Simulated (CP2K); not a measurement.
# Te2Mo at PBE/DZVP: moving one setting at a time

Aim: start from a run with usual settings and see what each changed setting does to the results.

Computed with CP2K 2026.2 (PBE/DZVP, atoms fixed, no spin polarisation, unless a step's input says otherwise).

## Step 1: The starting structure

The structure is hexagonal, space group P-6m2 (No. 187). The conventional cell has a = 3.537 Å, b = 3.537 Å, c = 7.827 Å, α = 90.00°, β = 90.00°, γ = 120.00°. Around Te (site symmetry 3m) lie 3 Mo at 2.72 Å. Mo (site symmetry -6m2) has 6 Te at 2.72 Å as nearest neighbours.

Coordinates:

```cif
data_structure
_symmetry_space_group_name_H-M 'P-6m2'
_symmetry_Int_Tables_number 187
_cell_length_a 3.5371
_cell_length_b 3.5371
_cell_length_c 7.8268
_cell_angle_alpha 90.000
_cell_angle_beta 90.000
_cell_angle_gamma 120.000
_cell_volume 84.80
loop_
_atom_site_label
_atom_site_type_symbol
_atom_site_symmetry_multiplicity
_atom_site_Wyckoff_symbol
_atom_site_fract_x
_atom_site_fract_y
_atom_site_fract_z
_atom_site_occupancy
Te1 Te 2 h 0.33333 0.66667 0.77052 1
Mo1 Mo 1 a 0.00000 0.00000 0.00000 1
```

The structure type (database structure) is imposed and need not be the compound's stable one.

## Step 2: The reference run

A small atomic basis brings errors of its own in gap and pressure, and the grid adds noise to the pressure.

run.inp reads:

```
&GLOBAL
 PROJECT run
 RUN_TYPE ENERGY_FORCE
 PRINT_LEVEL LOW
&END GLOBAL
&FORCE_EVAL
 METHOD QS
 STRESS_TENSOR ANALYTICAL
 &DFT
  BASIS_SET_FILE_NAME BASIS_MOLOPT
  POTENTIAL_FILE_NAME GTH_POTENTIALS
  &QS
   EXTRAPOLATION USE_GUESS
  &END QS
  &MGRID
   CUTOFF 350
   REL_CUTOFF 50
  &END MGRID
  &XC
   &XC_FUNCTIONAL PBE
   &END XC_FUNCTIONAL
  &END XC
  &KPOINTS
   SCHEME MONKHORST-PACK 5 5 3
   SYMMETRY F
   FULL_GRID F
  &END KPOINTS
  &SCF
   ADDED_MOS 9
   EPS_SCF 1e-6
   MAX_SCF 80
   &DIAGONALIZATION
   &END DIAGONALIZATION
   &MIXING
    METHOD BROYDEN_MIXING
    ALPHA 0.3
   &END MIXING
   &SMEAR
    METHOD FERMI_DIRAC
    ELECTRONIC_TEMPERATURE [K] 232
   &END SMEAR
   &PRINT
    &ITERATION_INFO
    &END ITERATION_INFO
   &END PRINT
  &END SCF
  &PRINT
   &BAND_STRUCTURE
    FILE_NAME bands.bs
    ADDED_MOS 6
    &KPOINT_SET
     UNITS B_VECTOR
     SPECIAL_POINT 0.00000000 0.00000000 0.00000000
     NPOINTS 0
    &END KPOINT_SET
    &KPOINT_SET
     UNITS B_VECTOR
     SPECIAL_POINT 0.50000000 0.00000000 0.00000000
     NPOINTS 0
    &END KPOINT_SET
    &KPOINT_SET
     UNITS B_VECTOR
     SPECIAL_POINT 0.33333333 0.33333333 0.00000000
     NPOINTS 0
    &END KPOINT_SET
    &KPOINT_SET
     UNITS B_VECTOR
     SPECIAL_POINT 0.00000000 0.00000000 0.50000000
     NPOINTS 0
    &END KPOINT_SET
    &KPOINT_SET
     UNITS B_VECTOR
     SPECIAL_POINT 0.50000000 0.00000000 0.50000000
     NPOINTS 0
    &END KPOINT_SET
    &KPOINT_SET
     UNITS B_VECTOR
     SPECIAL_POINT 0.33333333 0.33333333 0.50000000
     NPOINTS 0
    &END KPOINT_SET
    &KPOINT_SET
     UNITS B_VECTOR
     SPECIAL_POINT 0.19270800 0.19270800 0.00000000
     NPOINTS 0
    &END KPOINT_SET
   &END BAND_STRUCTURE
  &END PRINT
 &END DFT
 &SUBSYS
  &CELL
   A 3.53712650 0.00000000 0.00000000
   B -1.76856325 3.06324141 0.00000000
   C 0.00000000 -0.00000000 7.82682504
  &END CELL
  &COORD
   SCALED
   Te 0.33333333 0.66666667 0.77051540
   Te 0.33333333 0.66666667 0.22948460
   Mo 0.00000000 -0.00000000 -0.00000000
  &END COORD
  &KIND Te
   BASIS_SET DZVP-MOLOPT-SR-GTH
   POTENTIAL GTH-PBE
  &END KIND
  &KIND Mo
   BASIS_SET DZVP-MOLOPT-SR-GTH
   POTENTIAL GTH-PBE
  &END KIND
 &END SUBSYS
 &PRINT
  &STRESS_TENSOR
  &END STRESS_TENSOR
  &FORCES
  &END FORCES
 &END PRINT
&END FORCE_EVAL
```

Started as:

```
cp2k.psmp -i run.inp
```

What it wrote (excerpt; [...] marks lines left out):

```text
[...]
 CP2K| version string:                                       CP2K version 2026.2
[...]
                             - Atoms:                                          3
[...]
                             - Spherical basis functions:                     52
[...]
 Number of electrons:                                                         26
[...]
     1 NoMix/Diag. 0.30E+00    0.9     0.84988502       -84.9326918842 -8.49E+01
[...]
    15 Broy./Diag. 0.30E+00    1.3     0.00000036       -84.5787420019  6.44E-06
  *** SCF run converged in    15 steps ***
[...]
  Overlap energy of the core charge distribution:               0.00000000008032
  Self energy of the core charge distribution:               -163.90591622339872
  Core Hamiltonian energy:                                     36.30620664889918
  Hartree energy:                                              54.59357121690860
  Exchange-correlation energy:                                -11.57260364434359
  Electronic entropic energy:                                  -0.00000000000000
  Fermi energy:                                                 0.24896570971802
  Total energy:                                               -84.57874200185421
  Total energy (extrapolated to T->0):                        -84.57874200185421
[...]
 ENERGY| Total FORCE_EVAL ( QS ) energy [hartree]            -84.578744433989215
 FORCES| Atomic forces [hartree/bohr]
 FORCES|   Atom     x               y               z               |f|
 FORCES|      1 -2.06276957E-08  1.62450840E-08 -8.20566329E-03   8.20566329E-03
 FORCES|      2 -2.06276068E-08  3.55946267E-09  8.20566333E-03   8.20566333E-03
 FORCES|      3 -2.13337244E-08  1.63320265E-08 -3.89206230E-11   2.68675343E-08
 FORCES| Sum    -6.25890269E-08  3.61365732E-08  7.61765024E-12
 FORCES| Total atomic force                                       7.22719743E-08
 STRESS| Analytical stress tensor [bar]
 STRESS|                        x                   y                   z
 STRESS|      x        3.43779365346E+04   6.98848330438E-01  -1.90129829215E-07
 STRESS|      y        6.98848330438E-01   3.43787890536E+04   4.76253884708E-02
 STRESS|      z       -1.90129829215E-07   4.76253884708E-02   3.89688060458E+04
 STRESS| 1/3 Trace                                             3.59085105446E+04
 STRESS| Determinant                                           4.60561340257E+13
[...]
```

Wall time 25 s (2 threads of AMD EPYC 7B13 (Zen 3), shared host); peak memory 0.32 GiB.

Gap 1.03 eV; pressure 3.6 GPa.

## Step 3: Change: ALPHA = 0.05

Edit run.inp of step 2 so:

```diff
@@ -35,3 +35,3 @@
     METHOD BROYDEN_MIXING
-    ALPHA 0.3
+    ALPHA 0.05
    &END MIXING
```

Started as:

```
cp2k.psmp -i run.inp
```

What it wrote (excerpt; [...] marks lines left out):

```text
[...]
 CP2K| version string:                                       CP2K version 2026.2
[...]
                             - Atoms:                                          3
[...]
                             - Spherical basis functions:                     52
[...]
 Number of electrons:                                                         26
[...]
     1 NoMix/Diag. 0.50E-01    0.8     0.84988502       -84.9326918842 -8.49E+01
[...]
    27 Broy./Diag. 0.50E-01    1.3     0.00000070       -84.5787802222 -1.99E-06
  *** SCF run converged in    27 steps ***
[...]
  Overlap energy of the core charge distribution:               0.00000000008032
  Self energy of the core charge distribution:               -163.90591622339872
  Core Hamiltonian energy:                                     36.30619416145706
  Hartree energy:                                              54.59354912659926
  Exchange-correlation energy:                                -11.57260728697526
  Electronic entropic energy:                                  -0.00000000000000
  Fermi energy:                                                 0.24896576410060
  Total energy:                                               -84.57878022223734
  Total energy (extrapolated to T->0):                        -84.57878022223734
[...]
 ENERGY| Total FORCE_EVAL ( QS ) energy [hartree]            -84.578744433978073
 FORCES| Atomic forces [hartree/bohr]
 FORCES|   Atom     x               y               z               |f|
 FORCES|      1 -2.06260048E-08  1.62441946E-08 -8.20558499E-03   8.20558499E-03
 FORCES|      2 -2.06259130E-08  3.55828530E-09  8.20558504E-03   8.20558504E-03
 FORCES|      3 -2.13369846E-08  1.63340151E-08 -4.03969999E-11   2.68713340E-08
 FORCES| Sum    -6.25889024E-08  3.61364950E-08  7.62697382E-12
 FORCES| Total atomic force                                       7.22718273E-08
 STRESS| Analytical stress tensor [bar]
 STRESS|                        x                   y                   z
 STRESS|      x        3.43780513956E+04   6.98855473976E-01  -1.87403435032E-07
 STRESS|      y        6.98855473976E-01   3.43789039237E+04   4.76260015968E-02
 STRESS|      z       -1.87403435032E-07   4.76260015968E-02   3.89688243972E+04
 STRESS| 1/3 Trace                                             3.59085932388E+04
 STRESS| Determinant                                           4.60564634824E+13
[...]
```

Run time: 40 s. Hardware: 2 threads of AMD EPYC 7B13 (Zen 3), shared host; peak memory 0.32 GiB.

Against the reference run the gap moves by 0.00 eV and the energy by 0.0 meV/atom.

## Step 4: Change: ELECTRONIC_TEMPERATURE = 50

Edit run.inp of step 3 so:

```diff
@@ -35,3 +35,3 @@
     METHOD BROYDEN_MIXING
-    ALPHA 0.05
+    ALPHA 0.3
    &END MIXING
@@ -39,3 +39,3 @@
     METHOD FERMI_DIRAC
-    ELECTRONIC_TEMPERATURE [K] 232
+    ELECTRONIC_TEMPERATURE [K] 50
    &END SMEAR
```

Started as:

```
cp2k.psmp -i run.inp
```

What it wrote (excerpt; [...] marks lines left out):

```text
[...]
 CP2K| version string:                                       CP2K version 2026.2
[...]
                             - Atoms:                                          3
[...]
                             - Spherical basis functions:                     52
[...]
 Number of electrons:                                                         26
[...]
     1 NoMix/Diag. 0.30E+00    0.9     0.84988502       -84.9326918842 -8.49E+01
[...]
    15 Broy./Diag. 0.30E+00    1.3     0.00000036       -84.5787420019  6.44E-06
  *** SCF run converged in    15 steps ***
[...]
  Overlap energy of the core charge distribution:               0.00000000008032
  Self energy of the core charge distribution:               -163.90591622339872
  Core Hamiltonian energy:                                     36.30620664889931
  Hartree energy:                                              54.59357121690858
  Exchange-correlation energy:                                -11.57260364434366
  Electronic entropic energy:                                  -0.00000000000000
  Fermi energy:                                                 0.25621271467419
  Total energy:                                               -84.57874200185417
  Total energy (extrapolated to T->0):                        -84.57874200185417
[...]
 ENERGY| Total FORCE_EVAL ( QS ) energy [hartree]            -84.578744433989186
 FORCES| Atomic forces [hartree/bohr]
 FORCES|   Atom     x               y               z               |f|
 FORCES|      1 -2.06276946E-08  1.62450837E-08 -8.20566329E-03   8.20566329E-03
 FORCES|      2 -2.06276053E-08  3.55946157E-09  8.20566333E-03   8.20566333E-03
 FORCES|      3 -2.13337326E-08  1.63320298E-08 -3.89000021E-11   2.68675428E-08
 FORCES| Sum    -6.25890325E-08  3.61365750E-08  7.63799355E-12
 FORCES| Total atomic force                                       7.22719801E-08
 STRESS| Analytical stress tensor [bar]
 STRESS|                        x                   y                   z
 STRESS|      x        3.43779365346E+04   6.98848316970E-01  -1.88493557634E-07
 STRESS|      y        6.98848316970E-01   3.43787890536E+04   4.76253871383E-02
 STRESS|      z       -1.88493557634E-07   4.76253871383E-02   3.89688060458E+04
 STRESS| 1/3 Trace                                             3.59085105447E+04
 STRESS| Determinant                                           4.60561340258E+13
[...]
```

Wall time 24 s (2 threads of AMD EPYC 7B13 (Zen 3), shared host); peak memory 0.32 GiB.

Against the reference run the gap moves by 0.00 eV and the energy by 0.0 meV/atom.

## Step 5: Change: CUTOFF = 200

Edit run.inp of step 4 so:

```diff
@@ -15,3 +15,3 @@
   &MGRID
-   CUTOFF 350
+   CUTOFF 200
    REL_CUTOFF 50
@@ -39,3 +39,3 @@
     METHOD FERMI_DIRAC
-    ELECTRONIC_TEMPERATURE [K] 50
+    ELECTRONIC_TEMPERATURE [K] 232
    &END SMEAR
```

Started as:

```
cp2k.psmp -i run.inp
```

What it wrote (excerpt; [...] marks lines left out):

```text
[...]
 CP2K| version string:                                       CP2K version 2026.2
[...]
                             - Atoms:                                          3
[...]
                             - Spherical basis functions:                     52
[...]
 Number of electrons:                                                         26
[...]
     1 NoMix/Diag. 0.30E+00    0.8     0.84990229       -84.9327002886 -8.49E+01
[...]
    15 Broy./Diag. 0.30E+00    1.2     0.00000036       -84.5787516024  6.46E-06
  *** SCF run converged in    15 steps ***
[...]
  Overlap energy of the core charge distribution:               0.00000000008032
  Self energy of the core charge distribution:               -163.90591622339872
  Core Hamiltonian energy:                                     36.30615552713765
  Hartree energy:                                              54.59362201834190
  Exchange-correlation energy:                                -11.57261292458230
  Electronic entropic energy:                                  -0.00000000000000
  Fermi energy:                                                 0.24896441777130
  Total energy:                                               -84.57875160242116
  Total energy (extrapolated to T->0):                        -84.57875160242116
[...]
 ENERGY| Total FORCE_EVAL ( QS ) energy [hartree]            -84.578754033269462
 FORCES| Atomic forces [hartree/bohr]
 FORCES|   Atom     x               y               z               |f|
 FORCES|      1  3.12394846E-08 -1.37012674E-08 -8.20494170E-03   8.20494170E-03
 FORCES|      2  3.12395580E-08 -2.63858334E-08  8.20494174E-03   8.20494174E-03
 FORCES|      3 -1.25374801E-08  1.12542363E-08 -2.43244736E-11   1.68477546E-08
 FORCES| Sum     4.99415625E-08 -2.88328645E-08  1.22724185E-11
 FORCES| Total atomic force                                       5.76670954E-08
 STRESS| Analytical stress tensor [bar]
 STRESS|                        x                   y                   z
 STRESS|      x        3.44150560276E+04   9.73438879109E-01  -2.79190831056E-07
 STRESS|      y        9.73438879109E-01   3.44162256156E+04   4.76241290637E-02
 STRESS|      z       -2.79190831056E-07   4.76241290637E-02   3.88806372579E+04
 STRESS| 1/3 Trace                                             3.59039729670E+04
 STRESS| Determinant                                           4.60516393744E+13
[...]
```

It took 24 s on 2 threads of AMD EPYC 7B13 (Zen 3), shared host; peak memory 0.28 GiB.

Against the reference run the gap moves by 0.00 eV and the energy by -0.1 meV/atom.

(Continued in part 2 of 2.)
